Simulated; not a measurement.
**NbMoW under changes of volume**

One of the cells (16.552 Å³/atom); the others are scaled copies at fixed shape and fractional positions:

```
W Mo Nb
1.0
     0.00000    2.27316    6.80817
     1.60428    0.00000    6.80817
     1.60428    2.27316    0.00000
W Mo Nb
1 1 1
Direct
  0.66307 0.66307 0.33693
  0.00325 0.00325 0.99675
  0.33368 0.33368 0.66632
```

The cell comes from a database or a generator and needn't be the stable form of this composition.

```yaml
Program: an electronic-structure code
Functional: PBEsol
Potentials_or_basis: all-electron LAPW, scalar-relativistic
Cutoff: 275 eV (chosen from the basis error)
Basis_error_allowed: 0.001 eV/atom
k_mesh: 10 × 10 × 10
Occupations: fermi-dirac, width 0.05 eV
Spin: no spin polarisation
```

```csv
volume (Å³/atom),energy over the lowest point (meV/atom),pressure (GPa),largest force (eV/Å)
15.559,13.64,9.3,0.399
15.890,0.93,3.2,0.311
16.221,0.00,-2.2,0.232
16.552,?,?,?
16.883,28.96,-11.5,0.119
17.214,56.85,-15.4,0.069
17.545,92.51,-19.0,0.063
```

**Question.** What does the run at 16.552 Å³/atom give?

**Answer.** Energy over the lowest point 9.69 meV/atom; pressure -7.1 GPa; largest force 0.174 eV/Å.

Worked out: A Birch-Murnaghan fit of order 3 (a polynomial in V^(-2/3)) to the other rows has its minimum at 16.08 Å³/atom with B0 = V·E''(V) = 261 GPa and B' = 4.1 at fixed shape and positions, which overstates the stiffness. It gives 9.70 meV/atom at 16.552 Å³/atom, against the run's 9.69, and -dE/dV = -7.1 GPa, against -7.1.

Energies are extrapolated to zero smearing.

The runs don't all hold the same shells in valence.

Time and hardware: 7 timed runs behind this (PBEsol single point; inputs of 3 atoms) took 77 to 84 s of wall time each (median 78 s), on 2 threads of Intel Xeon 6975P-C (Granite Rapids). Launch command: `dft run input.yaml --threads 2 --pin off --max-ram 8192MiB --backend cpu --events-out ev --progress --plain --runs-dir out`. The hosts were shared with other jobs. The program was a development build.
